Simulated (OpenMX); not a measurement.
Crystal: TiAu.

```xyz
2
Lattice="2.9865 0.0000 0.0000 -1.4932 2.5864 0.0000 0.0000 0.0000 4.5540" Properties=species:S:1:pos:R:3 pbc="T T T"
Au    0.0000    1.7242    2.2770
Ti    0.0000    0.0000    0.0000
```

Measurements of this composition are mostly on another form, of space group No. 51.

Base run:

```yaml
Program: OpenMX 3.8.5
Functional: PBE
Dispersion: D4
Potentials_or_basis: OpenMX 2013 PBE set, Au7.0-s3p2d2f1, Ti7.0-s3p2d2, grid cutoff 400 Ry
k_mesh: 7 × 7 × 5
Occupations: fermi-dirac, width 0.05 eV
Spin: no spin polarisation
```

Its results: band gap on the k mesh none (metal or under the smearing width); pressure -4.2 GPa; largest force 0.005 eV/Å.

The run is repeated on the same cell with these changes: dispersion from D4 to D3(BJ). What comes out?

Band gap on the k mesh none (metal or under the smearing width); pressure -6.5 GPa; largest force 0.005 eV/Å.

Caveats: the basis of atomic orbitals isn't converged, which shifts pressures, moduli and gaps; pairwise dispersion overbinds metals, which lowers pressure and volume.

Wall time of the runs with 2 atoms in the input: PBE+D3(BJ) single point, 1.8 min; PBE+D4 single point, 1.8 min. They ran on one thread of Arm Neoverse V1. This isn't a like-for-like benchmark. The hosts were shared with other jobs.
